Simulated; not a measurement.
Input, command and steps of a relaxation.

```yaml
crystal:
  lattice:
    - [8.02, 0.0, 0.0]
    - [0.0, 4.01, 0.0]
    - [0.0, 0.0, 9.7]
  atoms:
    - { symbol: Bi, position: [0.138, 0.25, 0.865] }
    - { symbol: Bi, position: [0.862, 0.75, 0.135] }
    - { symbol: Bi, position: [0.638, 0.25, 0.635] }
    - { symbol: Bi, position: [0.362, 0.75, 0.365] }
    - { symbol: S, position: [0.8, 0.25, 0.96] }
    - { symbol: S, position: [0.2, 0.75, 0.04] }
    - { symbol: S, position: [0.3, 0.25, 0.54] }
    - { symbol: S, position: [0.7, 0.75, 0.46] }
    - { symbol: Br, position: [0.48, 0.25, 0.18] }
    - { symbol: Br, position: [0.52, 0.75, 0.82] }
    - { symbol: Br, position: [0.98, 0.25, 0.32] }
    - { symbol: Br, position: [0.02, 0.75, 0.68] }
basis:
  ecutwfc: 420
kpoints:
  mp_grid: { grid: [2, 4, 2] }
hamiltonian:
  xc: pbe
scf:
  occupations: { method: gaussian, width: 0.1 }
  lower_state_search: "off"
output:
  forces: true
  stress: true
  eigenvalues: true
relax:
  adjacent_minimum: "off"
  f_tol: 0.04
  max_steps: 70
  cell: { stress_tol: 0.4 }
```

```bash
dft run input.yaml --threads 1 --pin off --max-ram 2560MiB --backend cpu --events-out ev --progress --plain --runs-dir out
```

Method: DFT PBE, scalar-relativistic, plane waves, PAW.

Of 8 frames 8 are shown, positions in Å and forces in eV/Å; the SCF threshold varies from step to step. Steps run on the plane waves of an earlier cell, with a Pulay correction in the pressure. The basis is chosen afresh for the last frame, the zero of the energies, and at times for earlier ones too; energy and pressure step there, also at an unchanged geometry.

```xyz
12
Lattice="8.0200 0.0000 0.0000 0.0000 4.0100 0.0000 0.0000 0.0000 9.7000" Properties=species:S:1:pos:R:3:forces:R:3 pbc="T T T" step=1 free_energy_over_end_meV_per_atom=170.09 pressure_GPa=5.68
Bi    1.1068    1.0025    8.3905   -0.1803    0.0000    0.4030
Bi    6.9132    3.0075    1.3095    0.1803    0.0000   -0.4030
Bi    5.1168    1.0025    6.1595   -0.1803    0.0000   -0.4030
Bi    2.9032    3.0075    3.5405    0.1803    0.0000    0.4030
S     6.4160    1.0025    9.3120    1.2812    0.0000   -0.9057
S     1.6040    3.0075    0.3880   -1.2812    0.0000    0.9057
S     2.4060    1.0025    5.2380    1.2812    0.0000    0.9057
S     5.6140    3.0075    4.4620   -1.2812    0.0000   -0.9057
Br    3.8496    1.0025    1.7460    0.9318    0.0000   -0.6687
Br    4.1704    3.0075    7.9540   -0.9318    0.0000    0.6687
Br    7.8596    1.0025    3.1040    0.9318    0.0000    0.6687
Br    0.1604    3.0075    6.5960   -0.9318    0.0000   -0.6687
12
Lattice="7.9851 0.0000 0.0000 0.0000 4.1556 0.0000 0.0000 0.0000 10.0028" Properties=species:S:1:pos:R:3:forces:R:3 pbc="T T T" step=2 free_energy_over_end_meV_per_atom=27.30 pressure_GPa=0.99
Bi    1.0645    1.0389    8.6899    0.0668    0.0000    0.1718
Bi    6.9206    3.1167    1.3129   -0.0668    0.0000   -0.1718
Bi    5.0570    1.0389    6.3144    0.0668    0.0000   -0.1718
Bi    2.9280    3.1167    3.6885   -0.0668    0.0000    0.1718
S     6.5557    1.0389    9.5014    0.3550    0.0000    0.1262
S     1.4293    3.1167    0.5014   -0.3550    0.0000   -0.1262
S     2.5632    1.0389    5.5028    0.3550    0.0000   -0.1262
S     5.4219    3.1167    4.5000   -0.3550    0.0000    0.1262
Br    3.9400    1.0389    1.7411    0.2336    0.0000    0.1357
Br    4.0451    3.1167    8.2618   -0.2336    0.0000   -0.1357
Br    7.9325    1.0389    3.2603    0.2336    0.0000   -0.1357
Br    0.0526    3.1167    6.7425   -0.2336    0.0000    0.1357
12
Lattice="8.3861 0.0000 0.0000 0.0000 4.0662 0.0000 0.0000 0.0000 10.1879" Properties=species:S:1:pos:R:3:forces:R:3 pbc="T T T" step=3 free_energy_over_end_meV_per_atom=9.43 pressure_GPa=0.74
Bi    1.0637    1.0166    8.8967    0.1151    0.0000   -0.2892
Bi    7.3224    3.0497    1.2913   -0.1151    0.0000    0.2892
Bi    5.2567    1.0166    6.3852    0.1151    0.0000    0.2892
Bi    3.1294    3.0497    3.8027   -0.1151    0.0000   -0.2892
S     6.9620    1.0166    9.6777    0.0609    0.0000   -0.0156
S     1.4240    3.0497    0.5103   -0.0609    0.0000    0.0156
S     2.7690    1.0166    5.6042    0.0609    0.0000    0.0156
S     5.6171    3.0497    4.5837   -0.0609    0.0000   -0.0156
Br    4.2375    1.0166    1.8031    0.0793    0.0000    0.1340
Br    4.1486    3.0497    8.3848   -0.0793    0.0000   -0.1340
Br    8.4305    1.0166    3.2909    0.0793    0.0000   -0.1340
Br   -0.0444    3.0497    6.8971   -0.0793    0.0000    0.1340
12
Lattice="8.4673 0.0000 0.0000 0.0000 4.1211 0.0000 0.0000 0.0000 10.2803" Properties=species:S:1:pos:R:3:forces:R:3 pbc="T T T" step=4 free_energy_over_end_meV_per_atom=6.05 pressure_GPa=-0.31
Bi    1.1045    1.0303    8.9239   -0.2083    0.0000    0.1782
Bi    7.3628    3.0909    1.3564    0.2083    0.0000   -0.1782
Bi    5.3382    1.0303    6.4965   -0.2083    0.0000   -0.1782
Bi    3.1291    3.0909    3.7837    0.2083    0.0000    0.1782
S     7.0901    1.0303    9.8220   -0.0262    0.0000   -0.0552
S     1.3773    3.0909    0.4582    0.0262    0.0000    0.0552
S     2.8564    1.0303    5.5984   -0.0262    0.0000    0.0552
S     5.6109    3.0909    4.6819    0.0262    0.0000   -0.0552
Br    4.3052    1.0303    1.8807    0.0763    0.0000   -0.0040
Br    4.1621    3.0909    8.3995   -0.0763    0.0000    0.0040
Br    8.5389    1.0303    3.2594    0.0763    0.0000    0.0040
Br   -0.0716    3.0909    7.0209   -0.0763    0.0000   -0.0040
12
Lattice="8.4278 0.0000 0.0000 0.0000 4.0957 0.0000 0.0000 0.0000 10.3081" Properties=species:S:1:pos:R:3:forces:R:3 pbc="T T T" step=5 free_energy_over_end_meV_per_atom=2.16 pressure_GPa=0.18
Bi    1.0328    1.0239    8.9438   -0.0360    0.0000    0.0425
Bi    7.3950    3.0718    1.3643    0.0360    0.0000   -0.0425
Bi    5.2466    1.0239    6.5183   -0.0360    0.0000   -0.0425
Bi    3.1811    3.0718    3.7898    0.0360    0.0000    0.0425
S     7.0069    1.0239    9.8668    0.0203    0.0000    0.0389
S     1.4209    3.0718    0.4412   -0.0203    0.0000   -0.0389
S     2.7930    1.0239    5.5953    0.0203    0.0000   -0.0389
S     5.6348    3.0718    4.7128   -0.0203    0.0000    0.0389
Br    4.4357    1.0239    1.9162   -0.0338    0.0000   -0.0039
Br    3.9921    3.0718    8.3918    0.0338    0.0000    0.0039
Br    8.6496    1.0239    3.2378   -0.0338    0.0000    0.0039
Br   -0.2218    3.0718    7.0703    0.0338    0.0000   -0.0039
12
Lattice="8.5012 0.0000 0.0000 0.0000 4.0997 0.0000 0.0000 0.0000 10.4926" Properties=species:S:1:pos:R:3:forces:R:3 pbc="T T T" step=6 free_energy_over_end_meV_per_atom=0.99 pressure_GPa=-0.09
Bi    0.9984    1.0249    9.1090   -0.0480    0.0000    0.0160
Bi    7.5028    3.0748    1.3837    0.0480    0.0000   -0.0160
Bi    5.2489    1.0249    6.6300   -0.0480    0.0000   -0.0160
Bi    3.2522    3.0748    3.8626    0.0480    0.0000    0.0160
S     7.0662    1.0249   10.0833    0.0397    0.0000   -0.0222
S     1.4350    3.0748    0.4093   -0.0397    0.0000    0.0222
S     2.8156    1.0249    5.6556    0.0397    0.0000    0.0222
S     5.6856    3.0748    4.8370   -0.0397    0.0000   -0.0222
Br    4.4753    1.0249    1.9736   -0.0002    0.0000    0.0273
Br    4.0259    3.0748    8.5190    0.0002    0.0000   -0.0273
Br    8.7259    1.0249    3.2727   -0.0002    0.0000   -0.0273
Br   -0.2247    3.0748    7.2199    0.0002    0.0000    0.0273
12
Lattice="8.4981 0.0000 0.0000 0.0000 4.0973 0.0000 0.0000 0.0000 10.5884" Properties=species:S:1:pos:R:3:forces:R:3 pbc="T T T" step=7 free_energy_over_end_meV_per_atom=0.72 pressure_GPa=0.04
Bi    0.9774    1.0243    9.1974    0.0208    0.0000   -0.0079
Bi    7.5207    3.0729    1.3910   -0.0208    0.0000    0.0079
Bi    5.2265    1.0243    6.6852    0.0208    0.0000    0.0079
Bi    3.2716    3.0729    3.9032   -0.0208    0.0000   -0.0079
S     7.0626    1.0243   10.1887   -0.0351    0.0000   -0.0031
S     1.4355    3.0729    0.3997    0.0351    0.0000    0.0031
S     2.8135    1.0243    5.6938   -0.0351    0.0000    0.0031
S     5.6845    3.0729    4.8945    0.0351    0.0000   -0.0031
Br    4.4908    1.0243    2.0177    0.0038    0.0000    0.0161
Br    4.0073    3.0729    8.5706   -0.0038    0.0000   -0.0161
Br    8.7398    1.0243    3.2764    0.0038    0.0000   -0.0161
Br   -0.2418    3.0729    7.3119   -0.0038    0.0000    0.0161
12
Lattice="8.4981 0.0000 0.0000 0.0000 4.0973 0.0000 0.0000 0.0000 10.5884" Properties=species:S:1:pos:R:3:forces:R:3 pbc="T T T" step=8 free_energy_over_end_meV_per_atom=0.00 pressure_GPa=0.06
Bi    0.9774    1.0243    9.1974    0.0201    0.0000   -0.0069
Bi    7.5207    3.0729    1.3910   -0.0201    0.0000    0.0069
Bi    5.2265    1.0243    6.6852    0.0201    0.0000    0.0069
Bi    3.2716    3.0729    3.9032   -0.0201    0.0000   -0.0069
S     7.0626    1.0243   10.1887   -0.0342    0.0000   -0.0028
S     1.4355    3.0729    0.3997    0.0342    0.0000    0.0028
S     2.8135    1.0243    5.6938   -0.0342    0.0000    0.0028
S     5.6845    3.0729    4.8945    0.0342    0.0000   -0.0028
Br    4.4908    1.0243    2.0177    0.0038    0.0000    0.0162
Br    4.0073    3.0729    8.5706   -0.0038    0.0000   -0.0162
Br    8.7398    1.0243    3.2764    0.0038    0.0000   -0.0162
Br   -0.2418    3.0729    7.3119   -0.0038    0.0000    0.0162
```

Time: 120 s on 1 thread of Arm Neoverse V2, with other jobs on the host, peak memory 0.66 GiB.

The k mesh is coarse. Spin–orbit coupling is left out, which can shift energies with elements as heavy as these.